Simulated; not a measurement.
CaMg: how the free axis answers a strain

CaMg, Pm-3m, a = 3.966 Å. The structure is a Materials Project entry; whether it is the stable form wasn't checked. The program: PBE, PAW, 420 eV, Γ-centred 10×10×10 mesh on 2 atoms, Gaussian smearing 0.10 eV; no spin polarisation. Series: biaxial strain in the a-b plane, c and atoms relaxed; x is the strain in per cent. y is the change of c in per cent of 3.966 Å.

| x (%) | y (%) |
| --- | --- |
| -3.0 | ? |
| -2.0 | 2.47 |
| -1.0 | 1.28 |
| 0.0 | 0.00 |
| 1.0 | -1.22 |
| 2.0 | -2.16 |
| 3.0 | -2.95 |

Fit y = c1 x + c2 x² to the other rows, say what c1 measures, and predict the missing y.

Least squares on the rows shown. y = −1.160 x + 0.05269 x². With no stress along c, c1 = −2C12/C11 = -1.160. With a term in x³ added, the coefficient of x becomes -1.237, 7 % more, which shows how far this figure hangs on the form. At x = -3.0 the fit asked for gives 3.95 %. The run gave 3.93 %, so the fit is 0.02 % too high, within the rms miss on the fitted rows (0.07 %).

Wall time of the runs with 2 atoms in the input, where recorded: PBE single point, 2.2 s; PBE cell relaxation (6 runs), 41 to 50 s each. They ran on one thread (processor not recorded). This isn't a like-for-like benchmark. The program was a development build.
